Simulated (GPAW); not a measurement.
W:

```
W
1.0
    -1.58234    1.58234    1.58234
     1.58234   -1.58234    1.58234
     1.58234    1.58234   -1.58234
W
1
Cartesian
  0.0000 0.0000 0.0000
```

* Program: GPAW 26.7.0
* Task: relaxation of cell and atoms
* Functional: revPBE
* Potentials or basis: the program's PAW data sets (release 1.2.1) made for this functional
* Cutoff: 600 eV
* Basis: pw
* k mesh: 12 × 12 × 12
* Occupations: fermi-dirac, width 0.05 eV
* Spin: no spin polarisation

At the start: pressure 8.7 GPa; volume 15.85 Å³/atom.

Q: How do energy, volume and symmetry change on relaxing?

A: Over 3 steps the energy falls by 12.1 meV/atom and the volume is 16.30 Å³/atom (+2.8 %); space group Im-3m (No. 229, to 0.05 Å).

The path:
| step | energy change (eV) | largest force (eV/Å) | pressure (GPa) | volume (Å³) |
| --- | --- | --- | --- | --- |
| 1 | 0.0000 | 0.0000 | 8.66 | 15.85 |
| 2 | -0.0110 | 0.0000 | -2.63 | 16.44 |
| 3 | -0.0121 | 0.0000 | -0.07 | 16.30 |

Final structure:
```xyz
1
Lattice="-1.5971 1.5971 1.5971 1.5971 -1.5971 1.5971 1.5971 1.5971 -1.5971" Properties=species:S:1:pos:R:3 pbc="T T T"
W     0.0000    0.0000    0.0000
```

Caveat: the real-space grid changes only in steps as the cell moves.

Run time: the revPBE cell relaxation behind this took 20 s (wall time) on one thread of Arm Neoverse V2. The host was shared with other jobs, which can slow a run.
